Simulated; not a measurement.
# Cd₂TeSe: do energies and stresses tell the same story?

The calculation used DFT r2SCAN, scalar-relativistic, plane waves, PAW.

Plane waves to 500 eV, a k mesh through Γ of 9×9×4 on the computed 4-atom cell and Gaussian smearing (0.02 eV); no spin polarisation.

Relaxed cell: P3m1, a = 4.486 Å, b = 4.486 Å, c = 7.341 Å, α = 90.00°, β = 90.00°, γ = 120.00°, 4 atoms in the primitive cell. Whether it is the stable form of this composition wasn't checked.

Energies at zero smearing and pressures from the stress tensor, at volumes with shape and atoms relaxed:
```
V (Å³/atom) E − E(first) (meV/atom) P (GPa)
     30.069                     0.00     3.19
     31.029                   -13.79     1.46
     31.989                   -18.06     0.00
     32.948                   -14.27    -1.23
     33.908                    -3.67    -2.28
```

Check P = −dE/dV between neighbouring volumes, and get the bulk modulus from the pressures alone.

With 1 eV/Å³ = 160.2 GPa:
```tsv
middle V (Å³/atom)	−ΔE/ΔV (GPa)	mean P (GPa)
30.549	2.302	2.327
31.509	0.713	0.733
32.469	-0.632	-0.616
33.428	-1.771	-1.756
```

The two differ by 0.03 GPa at most. The mean of two end pressures misses the average over a step by about ΔV² P″/12, up to 0.02 GPa here; with that taken off 0.00 GPa remains. Around V = 31.989 Å³/atom, the two neighbours give B = −V ΔP/ΔV = 31.989 × 2.70 / 1.919 = 45.0 GPa, against B0 = 44.7 GPa from the Birch–Murnaghan fit of the energies.

Cost: 6 runs of about 8.5 core-minutes in all, on Intel Xeon 6975P-C (Granite Rapids) (shared hosts).